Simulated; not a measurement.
# NbAl3 (I4/mmm): notebook

Runs on NbAl3. Level: LDA. Tasks: single point, equation of state.

Program: an electronic-structure code. These are calculated values, not measurements. Logs are shortened: lines on timing, memory, paths and dates and some standing lists are left out, and cuts for length are marked.

## Step 1: Starting point

The structure is tetragonal, space group I4/mmm (No. 139). The conventional cell has a = 3.834 Å, b = 3.834 Å, c = 8.585 Å, α = 90.00°, β = 90.00°, γ = 90.00°. Nb (site symmetry 4/mmm) has 12 Al at 2.71 to 2.88 Å as nearest neighbours. Al (site symmetry -4m2) is surrounded by 8 Al at 2.71 to 2.88 Å and 4 Nb at 2.88 Å. Around Al (site symmetry 4/mmm) lie 4 Nb at 2.71 Å and 8 Al at 2.88 Å.

The cell comes from a database or a generator and needn't be the stable form of this composition.

## Step 2: Single point, LDA, 14.83 Å³/atom (volume scaled by 0.94)

input.yaml

```yaml
crystal:
  lattice:
    - [-1.8778498417, 1.8778498417, 4.2048247388]
    - [1.8778498417, -1.8778498417, 4.2048247388]
    - [1.8778498417, 1.8778498417, -4.2048247388]
  atoms:
    - { symbol: Nb, position: [0.0, 0.0, 0.0] }
    - { symbol: Al, position: [0.25, 0.75, 0.5] }
    - { symbol: Al, position: [0.75, 0.25, 0.5] }
    - { symbol: Al, position: [0.5, 0.5, 0.0] }
hamiltonian:
  xc: lda
  pseudopotentials: { kind: paw }
kpoints:
  mp_grid: { grid: [10, 10, 10] }
scf:
  occupations: { method: fermi_dirac, width: 0.05 }
output:
  forces: true
  stress: true
  eigenvalues: true
```

Potentials or basis: built-in PAW.

Command:

```console
> dft run input.yaml --threads 2 --pin off --max-ram 5632MiB --backend cpu --events-out ev --progress --plain --runs-dir out
```

Log:

```text
Warning: RAYON_NUM_THREADS=2 ignored (pool sized by the plan → 2); use --threads N
Engine: dft, x86_64-unknown-linux-gnu
Pseudopotentials: kind: paw
Pseudopotential: Nb, paw, valence charge 13, recommended cutoff 420 eV (normal), Nb.paw
Pseudopotential: Al, paw, valence charge 3, recommended cutoff 420 eV (normal), Al.paw
Functional definition: SPW92
  exchange = slater_x
  correlation = pw_c
Crystal: 4 atoms, lattice volume = 59.310 Å³
Basis set: ecut = 420 eV, 1179 PW (Γ)
Bands: 15, of which v1, the nominal top of the filled ones, is band 11 counted from 1 (10 counted from 0)
Symmetry: 16 space group operations
Space group: I4/mmm (ITA 139), of the structure as read, at distance tolerance 3.9e-5 Å
k-points: 102 of 1000
Non-local potential: Nb, projectors of the file, l = 0: 3, l = 1: 2, l = 2: 2, l = 3: 1
Non-local potential: Al, projectors of the file, l = 0: 2, l = 1: 2, l = 2: 1
PAW form: soft (Blöchl's): semilocal exchange-correlation on the pseudo side does not see the compensation charge
PAW frozen core: Nb, regenerated for the run's functional, and the local potential with it (the file was generated under x = pbe(κ = 0.804, μ = 0.2195149727645171), c = pbe(β = 0.06672455060314922))
PAW frozen core: Al, regenerated for the run's functional, and the local potential with it (the file was generated under x = pbe(κ = 0.804, μ = 0.2195149727645171), c = pbe(β = 0.06672455060314922))
PAW one-centre angular grid: Nb, 590 points (default); XC on 64 Gauss nodes
PAW one-centre angular grid: Al, 110 points (default); XC on 64 Gauss nodes
Initial density: superposition of atomic densities (neutral atoms: chi_scale 0, normalization atom), corrected by the library's trained network
Initial wavefunctions: pseudopotential atomic-orbital guess
Functional: x = slater, c = lda
SCF iter   1: F=—  HF=-5982.943414 eV  |F-HF|=—  |Δ(HF+E_count)|=         —  Δρ=5.13e-3  dr2=2.07e-2  ethr=1.77e-3  ⟨swp⟩=5.9  Hψ=9271  notcnv=0
preconditioner: auto → Kerker (q_TF=auto, 2.313 Å⁻¹)  [metal: Δε(μ)=0.069 eV  Ē_g=6.153 eV  σ=0.050 eV  W_gap=0.33  n_scr=10 (ndim 8)  ℏωp=18.0 eV  f_vac=0.000  D(μ)=0.40/eV (n_scr^D=0)]
SCF iter   2: F=—  HF=-5982.939679 eV  |F-HF|=—  |Δ(HF+E_count)|=   3.73e-3  Δρ=2.69e-3  dr2=4.07e-3  ethr=9.41e-5  ⟨swp⟩=1.1  Hψ=2362  notcnv=0
SCF iter   3: F=—  HF=-5982.938617 eV  |F-HF|=—  |Δ(HF+E_count)|=   1.06e-3  Δρ=8.93e-4  dr2=6.85e-4  ethr=1.85e-5  ⟨swp⟩=1.2  Hψ=1664  notcnv=0
SCF iter   4: F=—  HF=-5982.938395 eV  |F-HF|=—  |Δ(HF+E_count)|=   2.22e-4  Δρ=1.65e-4  dr2=1.37e-5  ethr=3.12e-6  ⟨swp⟩=2.5  Hψ=2162  notcnv=0
SCF iter   5: F=—  HF=-5982.938389 eV  |F-HF|=—  |Δ(HF+E_count)|=   5.95e-6  Δρ=2.19e-5  dr2=1.54e-7  ethr=6.21e-8  ⟨swp⟩=2.4  Hψ=2389  notcnv=0
SCF iter   6: F=-5982.938389 eV  HF=-5982.938389 eV  |F-HF|=1.19e-9  |Δ(HF+E_count)|=  8.41e-10  Δρ=3.00e-6  dr2=4.44e-9  ethr=4.55e-10  ⟨swp⟩=4.6  Hψ=6147  notcnv=0
SCF 1 converged in 6 iterations: F = -5982.938389 eV  dr2 = 4.44e-9
SCF converged after 6 iterations
Free energy (F): -5982.938389 eV
Harris-Foulkes:  -5982.938389 eV  (|F-HF|=1.19e-9)
Internal energy: -5982.934646 eV  (E = F + TS)
E sigma→0 (E₀):  -5982.936518 eV
Entropy (-TS):   -0.003742 eV (-0.936 meV/atom)
Fermi energy:    11.975707 eV
--- Per-component energies (eV) ---
  E_band       = -81.515598
  E_kinetic    = 472.661952
  E_local      = -1088.544028  (includes V_loc(G=0)·N_el)
  E_nonlocal   = 159.277018
  E_hartree    = 402.396289
  E_xc         = -296.326189
  E_vxc        = -305.478384  (∫ρ·V_xc dr)
  E_paw        = -4296.443953  (= ΣΔE_a)
  E_vpaw       = -124.225574  (= ΣTr[D̂ρ^β])
  E_aug_tail   = -0.000007  (compensation charges beyond the density's cutoff)
  E_ewald      = -1336.548572
  E_core_change = 0.592844  (= ΣΔE_core)
  E_smearing   = -0.003742  (= −TS)
  E_closure    = 0.000000  (closes the sum)
  Σ components = -5982.938389   (vs F -5982.938389, Δ=0.00e0)
--- Forces (eV/Å), atoms counted from 1 ---
  atom   1  Nb     0.00000000     0.00000000     0.00000000
  atom   2  Al     0.00000000     0.00000000     0.00000000
  atom   3  Al     0.00000000     0.00000000     0.00000000
  atom   4  Al    -0.00000000     0.00000000     0.00000000
  max |Σ_I F_I| component: 1.58e-30 eV/Å
--- Stress (GPa, compression-positive) ---
        4.567869       0.000000      -0.000000
        0.000000       4.567869       0.000000
        0.000000      -0.000000       4.816989
  P = ⅓ Tr σ = 4.6509 GPa (46.509 kbar)
--- Band table (eV; the first three rows and the last of 102) ---
  k-point 0: bands = ["-42.2393", "-18.5038", "-18.5038", "-18.3585", "1.2571", "8.0374", "9.0962", "9.1153", "9.7891", "9.7891", "12.0443", "13.7555", "13.7555", "14.1231", "14.3193"]
  k-point 1: bands = ["-42.2385", "-18.5128", "-18.5111", "-18.3572", "1.4889", "8.2458", "8.5988", "9.0776", "9.2366", "10.3890", "11.1439", "13.9296", "13.9682", "14.0268", "14.8746"]
  k-point 2: bands = ["-42.2364", "-18.5347", "-18.5302", "-18.3539", "2.1613", "8.0925", "8.2465", "8.7539", "9.0749", "9.6999", "10.8255", "13.7254", "14.2779", "14.3376", "15.9006"]
  k-point 101: bands = ["-42.2390", "-18.5048", "-18.5048", "-18.3708", "3.1531", "3.7601", "8.5767", "10.9128", "10.9251", "10.9251", "11.8539", "11.8539", "12.2253", "15.1355", "17.5678"]
```

It took 3.3 s on 2 threads of Intel Xeon Platinum 8488C (Sapphire Rapids), shared host; peak memory 0.41 GiB.

What came out:

```yaml
Free_energy: -5982.9384 eV
Pressure: 4.7 GPa
Band_gap_on_the_k_mesh: none (metal or under the smearing width)
```

Caveat: the PAW data sets come from PBE, with cores solved anew for the run's functional, which leaves a small shift of forces and pressure.

## Step 3: Single point, LDA, 15.14 Å³/atom (volume scaled by 0.96)

input.yaml: that of step 2 with these lines changed.

```diff
@@ -2,5 +2,5 @@
   lattice:
-    - [-1.8778498417, 1.8778498417, 4.2048247388]
-    - [1.8778498417, -1.8778498417, 4.2048247388]
-    - [1.8778498417, 1.8778498417, -4.2048247388]
+    - [-1.8910745721, 1.8910745721, 4.2344371563]
+    - [1.8910745721, -1.8910745721, 4.2344371563]
+    - [1.8910745721, 1.8910745721, -4.2344371563]
   atoms:
@@ -21 +21,5 @@
   eigenvalues: true
+  write_density: true
+  write_potential: true
+  elf: true
+  volumetric_format: npy
```

Potentials or basis: built-in PAW.

Command:

```console
> dft run input.yaml --threads 2 --pin off --max-ram 5632MiB --backend cpu --events-out ev --progress --plain --runs-dir out
```

Wall time 4.6 s (2 threads of Intel Xeon Platinum 8488C (Sapphire Rapids), shared host); peak memory 0.42 GiB.

Results (log left out):

* Free energy: -5982.9623 eV
* Pressure: 1.5 GPa
* Band gap on the k mesh: none (metal or under the smearing width)

Caveat: the PAW data sets come from PBE, with cores solved anew for the run's functional, which leaves a small shift of forces and pressure.

## Step 4: Single point, LDA, 15.46 Å³/atom (volume scaled by 0.98)

input.yaml: that of step 3 with these lines changed.

```diff
@@ -2,5 +2,5 @@
   lattice:
-    - [-1.8910745721, 1.8910745721, 4.2344371563]
-    - [1.8910745721, -1.8910745721, 4.2344371563]
-    - [1.8910745721, 1.8910745721, -4.2344371563]
+    - [-1.9041168778, 1.9041168778, 4.263641094]
+    - [1.9041168778, -1.9041168778, 4.263641094]
+    - [1.9041168778, 1.9041168778, -4.263641094]
   atoms:
```

Command:

```console
> dft run input.yaml --threads 2 --pin off --max-ram 5632MiB --backend cpu --events-out ev --progress --plain --runs-dir out
```

Run time: 3.1 s. Hardware: 2 threads of Intel Xeon Platinum 8488C (Sapphire Rapids), shared host; peak memory 0.42 GiB.

The run converged. Its results:

- Free energy: -5982.9624 eV
- Pressure: -1.4 GPa
- Band gap on the k mesh: none (metal or under the smearing width)

Caveat: the PAW data sets come from PBE, with cores solved anew for the run's functional, which leaves a small shift of forces and pressure.

## Step 5: Single point, LDA, 15.77 Å³/atom

input.yaml: that of step 4 with these lines changed.

```diff
@@ -2,5 +2,5 @@
   lattice:
-    - [-1.9041168778, 1.9041168778, 4.263641094]
-    - [1.9041168778, -1.9041168778, 4.263641094]
-    - [1.9041168778, 1.9041168778, -4.263641094]
+    - [-1.9169829227, 1.9169829227, 4.2924503537]
+    - [1.9169829227, -1.9169829227, 4.2924503537]
+    - [1.9169829227, 1.9169829227, -4.2924503537]
   atoms:
```

Command:

```console
> dft run input.yaml --threads 2 --pin off --max-ram 5632MiB --backend cpu --events-out ev --progress --plain --runs-dir out
```

Wall time 3.2 s (2 threads of Intel Xeon Platinum 8488C (Sapphire Rapids), shared host); peak memory 0.42 GiB.

The run converged. Its results:

- Free energy: -5982.9411 eV
- Pressure: -4.0 GPa
- Band gap on the k mesh: none (metal or under the smearing width)

Caveat: the PAW data sets come from PBE, with cores solved anew for the run's functional, which leaves a small shift of forces and pressure.

## Step 6: Single point, LDA, 16.09 Å³/atom (volume scaled by 1.02)

input.yaml: that of step 5 with these lines changed.

```diff
@@ -2,5 +2,5 @@
   lattice:
-    - [-1.9169829227, 1.9169829227, 4.2924503537]
-    - [1.9169829227, -1.9169829227, 4.2924503537]
-    - [1.9169829227, 1.9169829227, -4.2924503537]
+    - [-1.9296785438, 1.9296785438, 4.3208780057]
+    - [1.9296785438, -1.9296785438, 4.3208780057]
+    - [1.9296785438, 1.9296785438, -4.3208780057]
   atoms:
```

Potentials or basis: built-in PAW.

Command:

```console
> dft run input.yaml --threads 2 --pin off --max-ram 5632MiB --backend cpu --events-out ev --progress --plain --runs-dir out
```

Run time: 3.2 s. Hardware: 2 threads of Intel Xeon Platinum 8488C (Sapphire Rapids), shared host; peak memory 0.42 GiB.

It converged, with:

| Item | Value |
| --- | --- |
| Free energy | -5982.9005 eV |
| Pressure | -6.3 GPa |
| Band gap on the k mesh | none (metal or under the smearing width) |

Caveat: the PAW data sets come from PBE, with cores solved anew for the run's functional, which leaves a small shift of forces and pressure.

## Step 7: Single point, LDA, 16.40 Å³/atom (volume scaled by 1.04)

input.yaml: that of step 6 with these lines changed.

```diff
@@ -2,5 +2,5 @@
   lattice:
-    - [-1.9296785438, 1.9296785438, 4.3208780057]
-    - [1.9296785438, -1.9296785438, 4.3208780057]
-    - [1.9296785438, 1.9296785438, -4.3208780057]
+    - [-1.9422092751, 1.9422092751, 4.3489364413]
+    - [1.9422092751, -1.9422092751, 4.3489364413]
+    - [1.9422092751, 1.9422092751, -4.3489364413]
   atoms:
@@ -21,5 +21 @@
   eigenvalues: true
-  write_density: true
-  write_potential: true
-  elf: true
-  volumetric_format: npy
```

Command:

```console
> dft run input.yaml --threads 2 --pin off --max-ram 5632MiB --backend cpu --events-out ev --progress --plain --runs-dir out
```

Wall time 2.7 s (2 threads of Intel Xeon Platinum 8488C (Sapphire Rapids), shared host); peak memory 0.42 GiB.

It converged, with:

- Free energy: -5982.8425 eV
- Pressure: -8.4 GPa
- Band gap on the k mesh: none (metal or under the smearing width)

Caveat: the PAW data sets come from PBE, with cores solved anew for the run's functional, which leaves a small shift of forces and pressure.

## Step 8: Single point, LDA, 16.72 Å³/atom (volume scaled by 1.06)

input.yaml: that of step 7 with these lines changed.

```diff
@@ -2,5 +2,5 @@
   lattice:
-    - [-1.9422092751, 1.9422092751, 4.3489364413]
-    - [1.9422092751, -1.9422092751, 4.3489364413]
-    - [1.9422092751, 1.9422092751, -4.3489364413]
+    - [-1.9545803683, 1.9545803683, 4.3766374202]
+    - [1.9545803683, -1.9545803683, 4.3766374202]
+    - [1.9545803683, 1.9545803683, -4.3766374202]
   atoms:
```

Command:

```console
> dft run input.yaml --threads 2 --pin off --max-ram 5632MiB --backend cpu --events-out ev --progress --plain --runs-dir out
```

Wall time 2.7 s (2 threads of Intel Xeon Platinum 8488C (Sapphire Rapids), shared host); peak memory 0.42 GiB.

Results (log left out):

```
Free energy            : -5982.7690 eV
Pressure               : -10.3 GPa
Band gap on the k mesh : none (metal or under the smearing width)
```

Caveat: the PAW data sets come from PBE, with cores solved anew for the run's functional, which leaves a small shift of forces and pressure.

## Step 9: Equation of state, LDA

Potentials or basis: built-in PAW.

This step only gathers the single runs of the series.

Results:

```yaml
Equilibrium_volume: 15.30 Å³/atom
Bulk_modulus_at_fixed_shape_and_positions: 139 GPa
Pressure_derivative_of_the_bulk_modulus: 4.1
```

Energy against volume, from the lowest point:
```tsv
volume (Å³/atom)	energy (meV/atom)
14.828	6.00
15.143	0.03
15.459	0.00
15.774	5.33
16.089	15.47
16.405	29.96
16.720	48.36
```

Caveat: the cell was scaled at fixed shape and fractional positions, which overstates the stiffness of a crystal with free parameters, most of all of layers and chains.
